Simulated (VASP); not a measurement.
# TiMo under changes of volume

One of the cells (15.373 Å³/atom); the others are scaled copies at fixed shape and fractional positions:

```xyz
2
Lattice="1.5597 -2.3253 0.0000 1.5597 2.3253 0.0000 0.0000 0.0000 4.2386" Properties=species:S:1:pos:R:3 pbc="T T T"
Mo    3.1194    0.0000    0.0000
Ti    1.5597    0.0000    2.1193
```

The cell comes from a database or a generator and needn't be the stable form of this composition.

* Program: VASP 6.6.1
* Functional: PBEsol
* Potentials or basis: VASP PAW PBE potentials, release 64 (Mo_sv, Ti_sv)
* Cutoff: 520 eV
* k mesh: 8 × 8 × 6
* Occupations: fermi-dirac, width 0.05 eV
* Spin: no spin polarisation

```tsv
volume (Å³/atom)	energy over the lowest point (meV/atom)	pressure (GPa)
14.758	?	?
15.065	3.99	4.1
15.373	0.00	0.1
15.680	3.34	-3.5
15.988	13.33	-6.8
```

Q: What does the run at 14.758 Å³/atom give?

A: Energy over the lowest point 16.08 meV/atom; pressure 8.5 GPa.

Worked out: A Birch-Murnaghan fit of order 2 (a polynomial in V^(-2/3)) to the other rows has its minimum at 15.38 Å³/atom with B0 = V·E''(V) = 190 GPa at fixed shape and positions, which overstates the stiffness. It gives 16.05 meV/atom at 14.758 Å³/atom, against the run's 16.08, and -dE/dV = 8.5 GPa, against 8.5.

Energies are extrapolated to zero smearing.

Caveats: the PAW data sets were made with another functional, which shifts forces and pressure a little.

Timing: 5 timed runs behind this (PBEsol equation of state; inputs of 2 atoms) took 57 to 66 s of wall time each (median 62 s), on one MPI rank of Intel Xeon Platinum 8488C (Sapphire Rapids). Launch command: `mpirun -np 1 vasp_std > vasp.out`. The hosts were shared with other jobs, which can slow a run.
